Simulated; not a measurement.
## BAsO₄: how the free axis answers a strain

BAsO₄, I-4, a = 4.439 Å, c = 6.742 Å. The structure is a COD entry; whether it is the stable form wasn't checked. The program: LDA, PAW, 420 eV, Γ-centred 6×6×4 mesh on 12 atoms, Gaussian smearing 0.02 eV; no spin polarisation. Series: uniaxial strain along a, with b, c and atoms relaxed; x is the strain in per cent. y is the change of c in per cent of 6.742 Å.

| x (%) | y (%) |
| --- | --- |
| -3.0 | ? |
| -2.0 | 1.15 |
| -1.0 | 0.57 |
| 0.0 | 0.00 |
| 1.0 | -0.56 |
| 2.0 | -1.12 |
| 3.0 | -1.67 |

Q: Fit y = c1 x + c2 x² to the other rows, say what c1 measures, and predict the missing y.

A: Least squares on the rows shown. y = −0.5672 x + 0.003613 x². So −c1 = 0.567 is Poisson's ratio for this pair of axes, over the isotropic limit of 0.5, which a direction in an anisotropic crystal may pass. Along b the same runs (not shown) give -0.34: b grows with the strained axis. At x = -3.0 the fit asked for gives 1.73 %. The run gave 1.73 %, the same to the digits shown.

Time and hardware: 14 of the runs behind this (inputs of 12 atoms) took 22 s to 5.9 min of wall time each (median 2.1 min), on one thread of Arm Neoverse V1 or Intel Xeon at 2.7 GHz. The hosts were shared, so the times are rough. The program was a development build.
